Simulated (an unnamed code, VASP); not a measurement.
**Cross-check of GaSi53N72 (Ga_Si) between VASP and the unnamed code**

One calculation is typed for both programs; each brings its own data sets. How far apart do they land? The structure shown is the start of the unnamed-code relaxation below; VASP solves that cell, so the two are compared at the walk's first step.

Method: plane waves, with VASP 6.6.1 beside it; PBEsol, in the unnamed code.

### Step 1. The starting structure

The cell holds 126 atoms: 53 Si, 72 N and 1 Ga. Its edges and angles: a = 13.206 Å, b = 13.206 Å, c = 8.731 Å, α = 90.0°, β = 90.0°, γ = 120.0°. It derives from Si3N4 (Si3N4 (P6_3/m)). Nearest the centre at fractional (0.353, 0.473, 0.583): Ga126 at 0.05 Å, N79 at 1.71 Å, N112 at 1.73 Å, N88 at 1.74 Å, N84 at 1.76 Å, Si2 at 2.88 Å, Si37 at 2.92 Å, Si31 at 2.98 Å. The cell carries charge +1.

### Step 2. The unnamed code: relaxation, PBEsol

The unnamed code runs on its PAW soft_1 files.

The two programs are compared at the cell with which this relaxation starts, whose forces are those of its first step.

File input.yaml:

```yaml
crystal:
  lattice:
    - [11.43668588, 6.60297367, 0.0]
    - [-11.43668588, 6.60297367, 0.0]
    - [0.0, 0.0, 8.73076733]
  atoms:
    - { symbol: Si, position: [0.01950046, 0.80655545, 0.25] }
    - { symbol: Si, position: [0.3528338, 0.47322211, 0.25] }
    - { symbol: Si, position: [0.68616713, 0.13988878, 0.25] }
    - { symbol: Si, position: [0.21294502, 0.01950046, 0.08333333] }
    - { symbol: Si, position: [0.54627835, 0.68616713, 0.08333333] }
    - { symbol: Si, position: [0.87961168, 0.3528338, 0.08333333] }
    - { symbol: Si, position: [0.13988878, 0.45372165, 0.08333333] }
    - { symbol: Si, position: [0.47322211, 0.12038832, 0.08333333] }
    - { symbol: Si, position: [0.80655545, 0.78705498, 0.08333333] }
    - { symbol: Si, position: [0.19344455, 0.21294502, 0.25] }
    - { symbol: Si, position: [0.52677789, 0.87961168, 0.25] }
    - { symbol: Si, position: [0.86011122, 0.54627835, 0.25] }
    - { symbol: Si, position: [0.12038832, 0.6471662, 0.25] }
    - { symbol: Si, position: [0.45372165, 0.31383287, 0.25] }
    - { symbol: Si, position: [0.78705498, 0.98049954, 0.25] }
    - { symbol: Si, position: [0.31383287, 0.86011122, 0.08333333] }
    - { symbol: Si, position: [0.6471662, 0.52677789, 0.08333333] }
    - { symbol: Si, position: [0.98049954, 0.19344455, 0.08333333] }
    - { symbol: "N", position: [0.0, 0.66666667, 0.25] }
    - { symbol: "N", position: [0.33333333, 0.33333333, 0.25] }
    - { symbol: "N", position: [0.66666667, 0.0, 0.25] }
    - { symbol: "N", position: [0.0, 0.33333333, 0.08333333] }
    - { symbol: "N", position: [0.33333333, 0.0, 0.08333333] }
    - { symbol: "N", position: [0.66666667, 0.66666667, 0.08333333] }
    - { symbol: "N", position: [0.21345843, 0.45653274, 0.25] }
    - { symbol: "N", position: [0.54679176, 0.12319941, 0.25] }
    - { symbol: "N", position: [0.8801251, 0.78986608, 0.25] }
    - { symbol: "N", position: [0.09025902, 0.8801251, 0.08333333] }
    - { symbol: "N", position: [0.42359235, 0.54679176, 0.08333333] }
    - { symbol: "N", position: [0.75692569, 0.21345843, 0.08333333] }
    - { symbol: "N", position: [0.12319941, 0.57640765, 0.08333333] }
    - { symbol: "N", position: [0.45653274, 0.24307431, 0.08333333] }
    - { symbol: "N", position: [0.78986608, 0.90974098, 0.08333333] }
    - { symbol: "N", position: [0.21013392, 0.09025902, 0.25] }
    - { symbol: "N", position: [0.54346726, 0.75692569, 0.25] }
    - { symbol: "N", position: [0.87680059, 0.42359235, 0.25] }
    - { symbol: "N", position: [0.1198749, 0.21013392, 0.08333333] }
    - { symbol: "N", position: [0.45320824, 0.87680059, 0.08333333] }
    - { symbol: "N", position: [0.78654157, 0.54346726, 0.08333333] }
    - { symbol: "N", position: [0.24307431, 0.78654157, 0.25] }
    - { symbol: "N", position: [0.57640765, 0.45320824, 0.25] }
    - { symbol: "N", position: [0.90974098, 0.1198749, 0.25] }
    - { symbol: Si, position: [0.01950046, 0.80655545, 0.58333333] }
    - { symbol: Ga, position: [0.3528338, 0.47322211, 0.58333333] }
    - { symbol: Si, position: [0.68616713, 0.13988878, 0.58333333] }
    - { symbol: Si, position: [0.21294502, 0.01950046, 0.41666667] }
    - { symbol: Si, position: [0.54627835, 0.68616713, 0.41666667] }
    - { symbol: Si, position: [0.87961168, 0.3528338, 0.41666667] }
    - { symbol: Si, position: [0.13988878, 0.45372165, 0.41666667] }
    - { symbol: Si, position: [0.47322211, 0.12038832, 0.41666667] }
    - { symbol: Si, position: [0.80655545, 0.78705498, 0.41666667] }
    - { symbol: Si, position: [0.19344455, 0.21294502, 0.58333333] }
    - { symbol: Si, position: [0.52677789, 0.87961168, 0.58333333] }
    - { symbol: Si, position: [0.86011122, 0.54627835, 0.58333333] }
    - { symbol: Si, position: [0.12038832, 0.6471662, 0.58333333] }
    - { symbol: Si, position: [0.45372165, 0.31383287, 0.58333333] }
    - { symbol: Si, position: [0.78705498, 0.98049954, 0.58333333] }
    - { symbol: Si, position: [0.31383287, 0.86011122, 0.41666667] }
    - { symbol: Si, position: [0.6471662, 0.52677789, 0.41666667] }
    - { symbol: Si, position: [0.98049954, 0.19344455, 0.41666667] }
    - { symbol: "N", position: [0.0, 0.66666667, 0.58333333] }
    - { symbol: "N", position: [0.33333333, 0.33333333, 0.58333333] }
    - { symbol: "N", position: [0.66666667, 0.0, 0.58333333] }
    - { symbol: "N", position: [0.0, 0.33333333, 0.41666667] }
    - { symbol: "N", position: [0.33333333, 0.0, 0.41666667] }
    - { symbol: "N", position: [0.66666667, 0.66666667, 0.41666667] }
    - { symbol: "N", position: [0.21345843, 0.45653274, 0.58333333] }
    - { symbol: "N", position: [0.54679176, 0.12319941, 0.58333333] }
    - { symbol: "N", position: [0.8801251, 0.78986608, 0.58333333] }
    - { symbol: "N", position: [0.09025902, 0.8801251, 0.41666667] }
    - { symbol: "N", position: [0.42359235, 0.54679176, 0.41666667] }
    - { symbol: "N", position: [0.75692569, 0.21345843, 0.41666667] }
    - { symbol: "N", position: [0.12319941, 0.57640765, 0.41666667] }
    - { symbol: "N", position: [0.45653274, 0.24307431, 0.41666667] }
    - { symbol: "N", position: [0.78986608, 0.90974098, 0.41666667] }
    - { symbol: "N", position: [0.21013392, 0.09025902, 0.58333333] }
    - { symbol: "N", position: [0.54346726, 0.75692569, 0.58333333] }
    - { symbol: "N", position: [0.87680059, 0.42359235, 0.58333333] }
    - { symbol: "N", position: [0.1198749, 0.21013392, 0.41666667] }
    - { symbol: "N", position: [0.45320824, 0.87680059, 0.41666667] }
    - { symbol: "N", position: [0.78654157, 0.54346726, 0.41666667] }
    - { symbol: "N", position: [0.24307431, 0.78654157, 0.58333333] }
    - { symbol: "N", position: [0.57640765, 0.45320824, 0.58333333] }
    - { symbol: "N", position: [0.90974098, 0.1198749, 0.58333333] }
    - { symbol: Si, position: [0.01950046, 0.80655545, 0.91666667] }
    - { symbol: Si, position: [0.3528338, 0.47322211, 0.91666667] }
    - { symbol: Si, position: [0.68616713, 0.13988878, 0.91666667] }
    - { symbol: Si, position: [0.21294502, 0.01950046, 0.75] }
    - { symbol: Si, position: [0.54627835, 0.68616713, 0.75] }
    - { symbol: Si, position: [0.87961168, 0.3528338, 0.75] }
    - { symbol: Si, position: [0.13988878, 0.45372165, 0.75] }
    - { symbol: Si, position: [0.47322211, 0.12038832, 0.75] }
    - { symbol: Si, position: [0.80655545, 0.78705498, 0.75] }
    - { symbol: Si, position: [0.19344455, 0.21294502, 0.91666667] }
    - { symbol: Si, position: [0.52677789, 0.87961168, 0.91666667] }
    - { symbol: Si, position: [0.86011122, 0.54627835, 0.91666667] }
    - { symbol: Si, position: [0.12038832, 0.6471662, 0.91666667] }
    - { symbol: Si, position: [0.45372165, 0.31383287, 0.91666667] }
    - { symbol: Si, position: [0.78705498, 0.98049954, 0.91666667] }
    - { symbol: Si, position: [0.31383287, 0.86011122, 0.75] }
    - { symbol: Si, position: [0.6471662, 0.52677789, 0.75] }
    - { symbol: Si, position: [0.98049954, 0.19344455, 0.75] }
    - { symbol: "N", position: [0.0, 0.66666667, 0.91666667] }
    - { symbol: "N", position: [0.33333333, 0.33333333, 0.91666667] }
    - { symbol: "N", position: [0.66666667, 0.0, 0.91666667] }
    - { symbol: "N", position: [0.0, 0.33333333, 0.75] }
    - { symbol: "N", position: [0.33333333, 0.0, 0.75] }
    - { symbol: "N", position: [0.66666667, 0.66666667, 0.75] }
    - { symbol: "N", position: [0.21345843, 0.45653274, 0.91666667] }
    - { symbol: "N", position: [0.54679176, 0.12319941, 0.91666667] }
    - { symbol: "N", position: [0.8801251, 0.78986608, 0.91666667] }
    - { symbol: "N", position: [0.09025902, 0.8801251, 0.75] }
    - { symbol: "N", position: [0.42359235, 0.54679176, 0.75] }
    - { symbol: "N", position: [0.75692569, 0.21345843, 0.75] }
    - { symbol: "N", position: [0.12319941, 0.57640765, 0.75] }
    - { symbol: "N", position: [0.45653274, 0.24307431, 0.75] }
    - { symbol: "N", position: [0.78986608, 0.90974098, 0.75] }
    - { symbol: "N", position: [0.21013392, 0.09025902, 0.91666667] }
    - { symbol: "N", position: [0.54346726, 0.75692569, 0.91666667] }
    - { symbol: "N", position: [0.87680059, 0.42359235, 0.91666667] }
    - { symbol: "N", position: [0.1198749, 0.21013392, 0.75] }
    - { symbol: "N", position: [0.45320824, 0.87680059, 0.75] }
    - { symbol: "N", position: [0.78654157, 0.54346726, 0.75] }
    - { symbol: "N", position: [0.24307431, 0.78654157, 0.91666667] }
    - { symbol: "N", position: [0.57640765, 0.45320824, 0.91666667] }
    - { symbol: "N", position: [0.90974098, 0.1198749, 0.91666667] }
  host:
    repeats: [1, 1, 3]
    atoms:
      - { symbol: Si, position: [0.01950046, 0.80655545, 0.75] }
      - { symbol: Si, position: [0.3528338, 0.47322211, 0.75] }
      # ... 40 more atoms of the perfect host
total_charge: 1
basis:
  ecutwfc: 420
  xc_grid: 2
hamiltonian:
  xc: pbesol
  pseudopotentials: { kind: paw, paw: { folder: soft_1 }, xc_functional: pbe }
kpoints:
  mp_grid: { grid: [1, 1, 1], shift: [0.25, 0.25, 0.25] }
magnetization:
  spin_polarized: true
  initial_magnetization: 2
  spin_locking: { lock_magnetization: hard }
scf:
  occupations: { method: fixed }
  max_iter: 100
output:
  forces: true
  charged_corrections:
    epsilon: [4.29, 4.29, 4.37]
    static_epsilon: [8.29, 8.29, 8.25]
    defect_position: [0.352834, 0.473222, 0.583333]
relax:
  f_tol: 0.02
  max_steps: 80
  random_displacement: { amplitude: 0.05, seed: 776 }
checkpoint:
  write: "../qp1_M2.relax.run"
  compress: false
  write_wavefunctions: true
  write_every: 100000
```

Command:

```sh
> dft run input.yaml --threads 4 --pin off --max-ram 15073MiB --backend cpu --events-out ev --progress --plain --runs-dir out
```

Numbers of over 12 decimals in the logs are rounded to 6 here.

The program printed:

```text
Engine: dft, x86_64-unknown-linux-gnu
Pseudopotentials: kind: paw
Pseudopotential: Si, paw, valence charge 4, recommended cutoff 420 eV (normal), soft_1/Si.paw
Pseudopotential: N, paw, valence charge 5, recommended cutoff 420 eV (normal), soft_1/N.paw
Pseudopotential: Ga, paw, valence charge 13, recommended cutoff 420 eV (normal), soft_1/Ga.paw
Functional definition: PBEsol
  exchange = pbesol_x
  correlation = pbesol_c
Crystal: 126 atoms, lattice volume = 1318.628 Å³
Basis set: ecut = 420 eV, 25805 PW (Γ), exchange–correlation on 180×180×120 points (8 copies of the dense FFT grid, shifted against one another)
Bands: 419, of which v1, the nominal top of the filled ones, is band 292 counted from 1 (291 counted from 0)
Symmetry: 1 space group operations
k-points: 1
Non-local potential: Si, projectors of the file, l = 0: 2, l = 1: 2, l = 2: 1
Non-local potential: N, projectors of the file, l = 0: 2, l = 1: 2, l = 2: 1
Non-local potential: Ga, projectors of the file, l = 0: 2, l = 1: 2, l = 2: 3, l = 3: 1
PAW form: soft (Blöchl's): semilocal exchange-correlation on the pseudo side does not see the compensation charge
PAW frozen core: Si, regenerated for the run's functional, and the local potential with it (the file was generated under x = pbe(κ = 0.804, μ = 0.219515), c = pbe(β = 0.066725))
PAW frozen core: N, regenerated for the run's functional, and the local potential with it (the file was generated under x = pbe(κ = 0.804, μ = 0.219515), c = pbe(β = 0.066725))
PAW frozen core: Ga, regenerated for the run's functional, and the local potential with it (the file was generated under x = pbe(κ = 0.804, μ = 0.219515), c = pbe(β = 0.066725))
PAW one-centre angular grid: Si, 110 points (default); XC on 64 Gauss nodes
PAW one-centre angular grid: N, 110 points (default); XC on 64 Gauss nodes
PAW one-centre angular grid: Ga, 590 points (default); XC on 64 Gauss nodes
Initial density: superposition of atomic densities (chi_scale 0.1, normalization cell, long waves kept (reshape's long-wave potential 0.25 eV rms))
Starting moments: Σ|m| = 2 μB on 126 of 126 sites
Initial wavefunctions: pseudopotential atomic-orbital guess
Functional: x = pbesol(κ = 0.804, μ = 0.123457), c = pbesol(β = 0.046)
SCF iter   1: F=—  HF=-64183.712482 eV  |F-HF|=—  |Δ(HF+E_count)|=         —  Δρ=7.51e-2 (↑7.51e-2 ↓7.40e-2)  dr2=3.14e2  dr2_m=9.42e-2  M=2.000 μB ∫|m|=2.012 μB  β_m=0.30  ethr=3.10e-3  ⟨swp⟩=7.0  Hψ=3320  notcnv=0  defer=244
preconditioner: auto → Resta (q_TF=auto, 2.382 Å⁻¹)  ε∞=3.5  [insulator: Δε(μ)=0.102 eV  Ē_g=15.505 eV  n_scr=282 (ndim 8)  ℏωp=24.7 eV  f_vac=0.010  ε∞_Penn≈3.5]
spin=Collinear: Resta preconditioning applied to the charge; magnetization (m = ρ↑ − ρ↓) channel mixes plain (no charge-response kernel on spin).
SCF iter   2: F=—  HF=-64108.163084 eV  |F-HF|=—  |Δ(HF+E_count)|=    7.55e1  Δρ=3.85e-2 (↑3.85e-2 ↓3.80e-2)  dr2=8.10e1  dr2_m=5.70e-2  M=2.000 μB ∫|m|=2.028 μB  β_m=0.44  ethr=3.10e-3  ⟨swp⟩=3.5  Hψ=1452  notcnv=0  defer=249
SCF iter   3: F=—  HF=-64085.754075 eV  |F-HF|=—  |Δ(HF+E_count)|=    2.24e1  Δρ=1.73e-2 (↑1.40e-2 ↓1.73e-2)  dr2=8.64e0  dr2_m=2.68e-1  M=2.000 μB ∫|m|=2.446 μB  β_m=0.62  ethr=3.10e-3  ⟨swp⟩=4.0  Hψ=1624  notcnv=0  defer=249
SCF iter   4: F=—  HF=-64085.256365 eV  |F-HF|=—  |Δ(HF+E_count)|=   4.98e-1  Δρ=1.23e-2 (↑7.02e-3 ↓1.23e-2)  dr2=6.89e0  dr2_m=1.96e-1  M=2.000 μB ∫|m|=2.225 μB  β_m=0.60  ethr=1.48e-3  ⟨swp⟩=4.5  Hψ=1736  notcnv=0  defer=249
SCF iter   5: F=—  HF=-64084.535672 eV  |F-HF|=—  |Δ(HF+E_count)|=   7.21e-1  Δρ=5.32e-3 (↑1.94e-3 ↓5.32e-3)  dr2=1.03e0  dr2_m=6.42e-2  M=2.000 μB ∫|m|=2.203 μB  β_m=0.57  ethr=1.18e-3  ⟨swp⟩=3.0  Hψ=724  notcnv=0  defer=249
SCF iter   6: F=—  HF=-64084.471611 eV  |F-HF|=—  |Δ(HF+E_count)|=   6.41e-2  Δρ=2.55e-3 (↑1.38e-3 ↓2.55e-3)  dr2=2.85e-1  dr2_m=8.63e-3  M=2.000 μB ∫|m|=2.193 μB  β_m=0.51  ethr=1.77e-4  ⟨swp⟩=2.5  Hψ=1008  notcnv=0  defer=250
SCF iter   7: F=—  HF=-64084.465009 eV  |F-HF|=—  |Δ(HF+E_count)|=   6.60e-3  Δρ=1.47e-3 (↑6.54e-4 ↓1.47e-3)  dr2=7.39e-2  dr2_m=5.97e-3  M=2.000 μB ∫|m|=2.172 μB  β_m=0.62  ethr=4.88e-5  ⟨swp⟩=2.5  Hψ=904  notcnv=0  defer=250
SCF iter   8: F=—  HF=-64084.479447 eV  |F-HF|=—  |Δ(HF+E_count)|=   1.44e-2  Δρ=1.16e-3 (↑4.27e-4 ↓1.16e-3)  dr2=5.10e-2  dr2_m=2.81e-3  M=2.000 μB ∫|m|=2.166 μB  β_m=0.53  ethr=1.27e-5  ⟨swp⟩=3.0  Hψ=1035  notcnv=0  defer=250
SCF iter   9: F=—  HF=-64084.480272 eV  |F-HF|=—  |Δ(HF+E_count)|=   8.24e-4  Δρ=7.21e-4 (↑2.21e-4 ↓7.21e-4)  dr2=1.62e-2  dr2_m=1.22e-3  M=2.000 μB ∫|m|=2.162 μB  β_m=0.50  ethr=8.74e-6  ⟨swp⟩=2.0  Hψ=723  notcnv=0  defer=250
SCF iter  10: F=—  HF=-64084.480873 eV  |F-HF|=—  |Δ(HF+E_count)|=   6.01e-4  Δρ=5.21e-4 (↑1.28e-4 ↓5.21e-4)  dr2=1.14e-2  dr2_m=6.69e-4  M=2.000 μB ∫|m|=2.161 μB  β_m=0.44  ethr=2.78e-6  ⟨swp⟩=2.0  Hψ=1027  notcnv=0  defer=250
[...]
- { symbol: N, position: [0.333627, 0.333870, 0.251484] }
    - { symbol: N, position: [0.667587, 0.00113836, 0.249429] }
    - { symbol: N, position: [-0.000597416, 0.333201, 0.082922] }
    - { symbol: N, position: [0.332853, -0.000275138, 0.082876] }
    - { symbol: N, position: [0.666439, 0.666519, 0.082660] }
    - { symbol: N, position: [0.211736, 0.455022, 0.249657] }
    - { symbol: N, position: [0.546043, 0.121845, 0.248912] }
    - { symbol: N, position: [0.880454, 0.790340, 0.249062] }
    - { symbol: N, position: [0.090417, 0.880042, 0.082819] }
    - { symbol: N, position: [0.422579, 0.547706, 0.082687] }
    - { symbol: N, position: [0.756467, 0.213852, 0.082826] }
    - { symbol: N, position: [0.122509, 0.576053, 0.082776] }
    - { symbol: N, position: [0.456105, 0.243074, 0.082897] }
    - { symbol: N, position: [0.790520, 0.910137, 0.082825] }
    - { symbol: N, position: [0.210373, 0.090043, 0.249960] }
    - { symbol: N, position: [0.548039, 0.760966, 0.247749] }
    - { symbol: N, position: [0.875670, 0.423366, 0.249266] }
    - { symbol: N, position: [0.120624, 0.210459, 0.082840] }
    - { symbol: N, position: [0.453706, 0.877801, 0.082750] }
    - { symbol: N, position: [0.786536, 0.544085, 0.082827] }
    - { symbol: N, position: [0.243239, 0.786167, 0.249124] }
    - { symbol: N, position: [0.577163, 0.453174, 0.249448] }
    - { symbol: N, position: [0.910043, 0.119742, 0.249094] }
    - { symbol: Si, position: [0.019947, 0.806061, 0.582763] }
    - { symbol: Ga, position: [0.355228, 0.475508, 0.582698] }
    - { symbol: Si, position: [0.685373, 0.139242, 0.582856] }
    - { symbol: Si, position: [0.211938, 0.017264, 0.415672] }
    - { symbol: Si, position: [0.548700, 0.688326, 0.413830] }
    - { symbol: Si, position: [0.877695, 0.352181, 0.415693] }
    - { symbol: Si, position: [0.137002, 0.453080, 0.415667] }
    - { symbol: Si, position: [0.472939, 0.118665, 0.415758] }
    - { symbol: Si, position: [0.808182, 0.788377, 0.416247] }
    - { symbol: Si, position: [0.190847, 0.207598, 0.582883] }
    - { symbol: Si, position: [0.527122, 0.879008, 0.582762] }
    - { symbol: Si, position: [0.859935, 0.546303, 0.582813] }
    - { symbol: Si, position: [0.119852, 0.646475, 0.582673] }
    - { symbol: Si, position: [0.456309, 0.311980, 0.582907] }
    - { symbol: Si, position: [0.787195, 0.980739, 0.582819] }
    - { symbol: Si, position: [0.313980, 0.858851, 0.416052] }
    - { symbol: Si, position: [0.647007, 0.527666, 0.416201] }
    - { symbol: Si, position: [0.979929, 0.193253, 0.415793] }
    - { symbol: N, position: [-0.000301077, 0.666216, 0.582687] }
[...]
- { symbol: Si, position: [0.019223, 0.806209, 0.916855] }
    - { symbol: Si, position: [0.352934, 0.475418, 0.916761] }
    - { symbol: Si, position: [0.685998, 0.140171, 0.916445] }
    - { symbol: Si, position: [0.212086, 0.017318, 0.749919] }
    - { symbol: Si, position: [0.548603, 0.688342, 0.751671] }
    - { symbol: Si, position: [0.877635, 0.352144, 0.749982] }
    - { symbol: Si, position: [0.136846, 0.452924, 0.749749] }
[...]
- { symbol: Si, position: [0.527824, 0.880828, 0.916548] }
    - { symbol: Si, position: [0.859530, 0.546149, 0.916332] }
    - { symbol: Si, position: [0.120086, 0.647362, 0.916774] }
    - { symbol: Si, position: [0.454756, 0.314197, 0.915787] }
    - { symbol: Si, position: [0.787199, 0.980518, 0.916371] }
    - { symbol: Si, position: [0.313973, 0.858907, 0.749406] }
    - { symbol: Si, position: [0.647040, 0.527630, 0.749494] }
    - { symbol: Si, position: [0.979823, 0.193284, 0.749886] }
[...]
- { symbol: N, position: [0.548010, 0.760985, 0.917646] }
    - { symbol: N, position: [0.875726, 0.423412, 0.916385] }
    - { symbol: N, position: [0.119076, 0.209058, 0.749321] }
    - { symbol: N, position: [0.453682, 0.876665, 0.749550] }
    - { symbol: N, position: [0.786445, 0.543596, 0.749383] }
    - { symbol: N, position: [0.243242, 0.786171, 0.916371] }
    - { symbol: N, position: [0.577149, 0.453145, 0.916236] }
    - { symbol: N, position: [0.910029, 0.119744, 0.916625] }
```

The job ended after 5.2 min (4 threads of Intel Xeon Platinum 8259CL at 2.50GHz (Skylake/Cascade Lake), shared host; peak memory 5.7 GiB).

In the SCF lines HF is the Harris–Foulkes energy and dr2 the Hartree energy of the density residual, in eV; the loop may stop once dr2 is under the threshold and the program's other checks hold. Hψ counts applications of the Hamiltonian.

(Continued in part 2 of 2.)

[Lines on the potential files, build, host, timing and source positions are cut from VASP's logs without a mark.]

[Logs are printed without paths, hosts, clocks, repeated set-up lines and the standing remarks that a program may print on its own settings, such as how far it seeks lower states.]

[Hosts, paths, dates, database ids (printed as entryN), source tags and the programs' standing remarks are cut or masked in the printed files.]

[VASP runs that did not converge can be left out without a line of their own.]
